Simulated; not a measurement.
A run of the program:

Contents of input.yaml:

```yaml
crystal:
  lattice:
    - [2.684, 0.0, 0.0]
    - [0.0, 2.684, 0.0]
    - [0.0, 0.0, 5.128]
  atoms:
    - { symbol: Fe, position: [0.0, 0.0, 0.0], spin: 3.0 }
    - { symbol: Si, position: [0.5, 0.5, 0.73] }
    - { symbol: Si, position: [0.5, 0.5, 0.27] }
hamiltonian:
  xc: rpbe
  pseudopotentials: { kind: paw }
  dispersion: d4
magnetization:
  spin_polarized: true
kpoints:
  mp_grid: { grid: [10, 10, 5] }
scf:
  occupations: { method: fermi_dirac, width: 0.05 }
output:
  forces: true
  stress: true
  eigenvalues: true
relax:
  f_tol: 0.01
  max_steps: 40
  cell: { stress_tol: 0.05 }
```

Potentials or basis: built-in PAW.

Command:

```console
$ dft run input.yaml --threads 2 --pin off --max-ram 5632MiB --backend cpu --events-out ev --progress --plain --runs-dir out
```

Hardware: 2 threads of AMD EPYC 9R45 96-Core Processor (Zen 5), on a shared host.

Q: How long does it take, and how much memory?

A: Run time: 6.3 s on 2 threads of AMD EPYC 9R45 96-Core Processor (Zen 5), on a shared host, peak memory 0.45 GiB. Counts: scf iterations 57, plane waves 701, k points 63, bands 18, ion steps 5.
